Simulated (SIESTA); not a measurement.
## BaO2: equation of state with PBEsol

BaO2:

```
CELL_PARAMETERS angstrom
-1.90080 1.90080 3.38930
1.90080 -1.90080 3.38930
1.90080 1.90080 -3.38930
ATOMIC_POSITIONS crystal
Ba 0.00000 0.00000 0.00000
O 0.60930 0.60930 0.00000
O 0.39070 0.39070 0.00000
```

```
Program             : SIESTA 5.4.2
Task                : equation of state
Functional          : PBEsol
Potentials or basis : PseudoDojo 0.4 standard (PBEsol files)
Basis               : DZP (energy shift 0.003 Ry; two zetas on semicore shells; d shell added on Ba)
Grid cutoff         : 800 Ry
Energy shift        : 0.003 Ry
k mesh              : 10 × 10 × 10
Occupations         : fermi-dirac, width 0.05 eV
Spin                : no spin polarisation
```

| Property | Result |
| --- | --- |
| Equilibrium volume | 16.38 Å³/atom |
| Bulk modulus at fixed shape and positions | 94 GPa |
| Pressure derivative of the bulk modulus | 4.8 |

Energy against volume, from the lowest point:
| volume (Å³/atom) | energy (meV/atom) |
| --- | --- |
| 15.348 | 21.39 |
| 15.674 | 9.57 |
| 16.001 | 2.61 |
| 16.328 | 0.00 |
| 16.654 | 1.28 |
| 16.981 | 6.00 |
| 17.307 | 13.80 |

All runs of the series together: 6.1 min on 1 thread of Intel(R) Xeon(R) 6975P-C (Granite Rapids), on a shared host.

Caveat: this set's barium file shifts pressures by up to 1 GPa against other sets; the cell was scaled at fixed shape and fractional positions, which overstates the stiffness of a crystal with free parameters, most of all of layers and chains; the basis of atomic orbitals isn't converged, which shifts pressures, moduli and gaps. The run has no spin-orbit coupling, so splittings on Ba are missing.
